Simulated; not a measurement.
# AlIr (Pm-3m): a run that goes wrong, beside a sound one

Two runs on AlIr: the first has a flaw, the second is sound.

Everything below comes from runs of the program. Logs are shortened: lines on timing, memory, paths and dates and some standing lists are left out, and cuts for length are marked.

## Step 1: Starting point

Symmetry: Pm-3m, No. 221, cubic system. Conventional cell: a = 2.995 Å, b = 2.995 Å, c = 2.995 Å, α = 90.00°, β = 90.00°, γ = 90.00°. Ir (site symmetry m-3m) is surrounded by 8 Al at 2.59 Å. Around Al (site symmetry m-3m) lie 8 Ir at 2.59 Å.

The cell comes from a database or a generator and needn't be the stable form of this composition.

## Step 2: A run with an altered input

The input, input.yaml:

```yaml
crystal:
  lattice:
    - [2.99455485, 0.0, 0.0]
    - [0.0, 2.99455485, 0.0]
    - [0.0, 0.0, 2.99455485]
  atoms:
    - { symbol: Xx, position: [0.5, 0.5, 0.5] }
    - { symbol: Al, position: [0.0, 0.0, 0.0] }
hamiltonian:
  xc: pbe
  pseudopotentials: { kind: paw }
kpoints:
  mp_grid: { grid: [9, 9, 9] }
scf:
  occupations: { method: fermi_dirac, width: 0.05 }
  max_iter: 75
output:
  forces: true
  stress: true
  eigenvalues: true
relax:
  f_tol: 0.01
  max_steps: 40
  cell: { stress_tol: 0.05 }
```

Potentials or basis: built-in PAW.

Run with:

```
> dft run input.yaml --threads 2 --pin off --max-ram 5632MiB --backend cpu --events-out ev --progress --plain --runs-dir out
```

The log of the run:

```text
Error: YAML parse error: error: line 7 column 17: `Xx` is not an element symbol (H … Og, case-exact)
 --> <input>:7:17
  |
5 |     - [0.0, 0.0, 2.99455485]
6 |   atoms:
7 |     - { symbol: Xx, position: [0.5, 0.5, 0.5] }
  |                 ^ `Xx` is not an element symbol (H … Og, case-exact)
8 |     - { symbol: Al, position: [0.0, 0.0, 0.0] }
9 | hamiltonian:
  |
```

Run time: 0.01 s. Hardware: 2 threads of Arm Neoverse V2, shared host; peak memory 0.012 GiB.

The program refused the input. The fault, put in on purpose: an unknown element (crystal.atoms[0].symbol = Xx).

## Step 3: Relaxation of cell and atoms, PBE

Edit input.yaml of step 2 so:

```diff
@@ -6,3 +6,3 @@
   atoms:
-    - { symbol: Xx, position: [0.5, 0.5, 0.5] }
+    - { symbol: Ir, position: [0.5, 0.5, 0.5] }
     - { symbol: Al, position: [0.0, 0.0, 0.0] }
@@ -15,3 +15,2 @@
   occupations: { method: fermi_dirac, width: 0.05 }
-  max_iter: 75
 output:
@@ -20,2 +19,6 @@
   eigenvalues: true
+  write_density: true
+  write_potential: true
+  elf: true
+  volumetric_format: npy
 relax:
```

Potentials or basis: built-in PAW.

Run with:

```
> dft run input.yaml --threads 2 --pin off --max-ram 5632MiB --backend cpu --events-out ev --progress --plain --runs-dir out
```

It took 2.7 s on 2 threads of Arm Neoverse V2, shared host; peak memory 0.21 GiB.

The run converged. Its results:

* Free energy: -12474.6695 eV
* Relaxed volume: 13.70 Å³/atom
* Relaxed cell: a = 3.015 Å, b = 3.015 Å, c = 3.015 Å, α = 90.00°, β = 90.00°, γ = 90.00°
* Space group after relaxing (to 0.05 Å): Pm-3m (No. 221)
* Energy gained by relaxing: 4.1 meV/atom
* Ionic steps: 5
* Pressure after relaxing: 0.0 GPa
* Band gap on the k mesh: none (metal or under the smearing width)

Step by step:
| step | energy change (eV) | largest force (eV/Å) | volume (Å³) |
| --- | --- | --- | --- |
| 1 | 0.0000 | 0.0000 | 26.85 |
| 2 | -0.0064 | 0.0000 | 27.65 |
| 3 | -0.0080 | 0.0000 | 27.42 |
| 4 | -0.0080 | 0.0000 | 27.41 |
| 5 | -0.0083 | 0.0000 | 27.41 |

Final structure:
```
Ir Al
1.0
     3.01499    0.00000    0.00000
     0.00000    3.01499    0.00000
     0.00000    0.00000    3.01499
Ir Al
1 1
Direct
  0.50000 0.50000 0.50000
  0.00000 0.00000 0.00000
```

Levels at points of the mesh, in eV from the Fermi level:
```
           k point  band 6  band 7  band 8  band 9  band 10  band 11  band 12  band 13  band 14
(0.00, 0.00, 0.00)   -5.62   -5.62   -1.71   -1.71    -1.71     4.24     4.24     4.24     9.80
```

Caveat: the plane-wave basis is chosen anew once the cell has moved, so the energies of steps on either side of that aren't comparable. The run has no spin-orbit coupling, so splittings on Ir are missing.
